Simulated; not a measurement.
## How much do the gradients of K2PbS2O8 depend on the method?

Cell: a structure deposited in the COD, ions relaxed with PBE at fixed cell.

```yaml
crystal:
  lattice:
    - [2.73819, 1.58089, 6.86707]
    - [-2.73819, 1.58089, 6.86707]
    - [0.00000, -3.16179, 6.86707]
  atoms:
    - { symbol: K, position: [0.79849, 0.79849, 0.79849] }
    - { symbol: K, position: [0.20151, 0.20151, 0.20151] }
    - { symbol: Pb, position: [0.00000, 0.00000, 0.00000] }
    - { symbol: S, position: [0.59710, 0.59710, 0.59710] }
    - { symbol: S, position: [0.40290, 0.40290, 0.40290] }
    - { symbol: O, position: [0.66917, 0.66917, 0.66917] }
    - { symbol: O, position: [0.33083, 0.33083, 0.33083] }
    - { symbol: O, position: [0.72091, 0.27483, 0.72091] }
    - { symbol: O, position: [0.27483, 0.72091, 0.72091] }
    - { symbol: O, position: [0.72091, 0.72091, 0.27483] }
    - { symbol: O, position: [0.27909, 0.72517, 0.27909] }
    - { symbol: O, position: [0.27909, 0.27909, 0.72517] }
    - { symbol: O, position: [0.72517, 0.27909, 0.27909] }
```

Sites (sets of like atoms) are named by element and the number of their first atom in this list.

First run. All values are calculated (DFT, PBE, plane waves and PAW, scalar-relativistic, 420 eV cutoff, Γ-centred 5×5×5 k-points, Fermi–Dirac smearing 0.02 eV), not measured.

| site | atom | V_zz (10²¹ V/m²) | η |
| --- | --- | --- | --- |
| K | 1 | -0.44 | 0.00 |
| Pb | 3 | -17.31 | 0.00 |
| S | 4 | -0.68 | 0.00 |
| O6 | 6 | 13.06 | 0.00 |
| O8 | 8 | 13.24 | 0.10 |

Second run. The same atoms and settings, except that spin–orbit coupling is included (fully relativistic PAW files).

(1) Given the first result, estimate the second.

Answers

(1) 

| site | atom | V_zz | η | change of V_zz |
| --- | --- | --- | --- | --- |
| K | 1 | -0.45 | 0.00 | -0.01 |
| Pb | 3 | -18.30 | 0.00 | -0.99 |
| S | 4 | -0.71 | 0.00 | -0.03 |
| O6 | 6 | 13.09 | 0.00 | +0.03 |
| O8 | 8 | 13.22 | 0.11 | -0.02 |

The largest change of V_zz is on Pb, from -17.31 to -18.30. In per cent, |V_zz| changes by +6 on Pb, +4 on S, 0 on O (all sites that start above 0.5).

The database positions were far from equilibrium, so the relaxed structure may not be the compound's real one.

Time and hardware: of two timed runs behind this (inputs of 13 atoms), the shorter took 55 s of wall time and the longer 3.4 min, on one thread of Arm Neoverse V2. Launch command: `dft run input.yaml --threads 1 --pin off --max-ram 2560MiB --backend cpu --events-out ev --progress --plain --runs-dir out`. The hosts were shared with other jobs. The program was a development build.
